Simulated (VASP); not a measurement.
The system is SrGaSnH.

```
Sn Sr Ga H
1.0
     4.48290    0.00000    0.00000
    -2.24145    3.88231    0.00000
     0.00000    0.00000    5.19120
Sn Sr Ga H
1 1 1 1
Direct
  0.33333 0.66667 0.45210
  0.00000 0.00000 0.00000
  0.66667 0.33333 0.60060
  0.66667 0.33333 0.93660
```

```yaml
Program: VASP 6.6.1
Task: relaxation of cell and atoms
Functional: r2SCAN
Dispersion: D4
Potentials_or_basis: VASP PAW PBE potentials, release 64 (Sn_d, Sr_sv, Ga_d, H)
Cutoff: 600 eV
k_mesh: 7 × 7 × 5
Occupations: gaussian, width 0.05 eV
Spin: no spin polarisation
```

At the start: pressure -1.6 GPa; volume 22.59 Å³/atom.

How do energy, volume and symmetry change on relaxing?

Over 11 steps the energy falls by 4.5 meV/atom and the volume is 21.82 Å³/atom (-3.4 %); space group P3m1 (No. 156, to 0.05 Å).

The path:
```
step  energy change (eV)  largest force (eV/Å)  pressure (GPa)  volume (Å³)
   1              0.0000                0.1456           -1.64        90.35
   2             -0.0172                0.0497            0.02        87.35
   3             -0.0172                0.0491            0.00        87.37
   4             -0.0176                0.0415           -0.01        87.35
   5             -0.0179                0.0283           -0.01        87.31
   6             -0.0180                0.0182            0.02        87.27
   7             -0.0180                0.0153            0.03        87.25
   8             -0.0181                0.0116           -0.02        87.31
   9             -0.0181                0.0096           -0.04        87.35
  10             -0.0181                0.0042            0.06        87.28
  11             -0.0181                0.0028            0.00        87.30
```

Final structure:
```yaml
crystal:
  lattice:
    - [4.43596, 0.00000, 0.00000]
    - [-2.21798, 3.84166, 0.00000]
    - [0.00000, 0.00000, 5.12265]
  atoms:
    - { symbol: Sn, position: [0.33333, 0.66667, 0.45453] }
    - { symbol: Sr, position: [0.00000, 0.00000, 0.00224] }
    - { symbol: Ga, position: [0.66667, 0.33333, 0.59871] }
    - { symbol: H, position: [0.66667, 0.33333, 0.93382] }
```

Caveat: the PAW data sets were made with another functional, which shifts forces and pressure a little.

The r2SCAN+D4 cell relaxation behind this (4 atoms in its input) took 19 min (wall time) on one MPI rank of Intel Xeon Platinum 8488C (Sapphire Rapids). Command: `mpirun -np 1 vasp_std > vasp.out`. The host was shared with other jobs, which can slow a run.
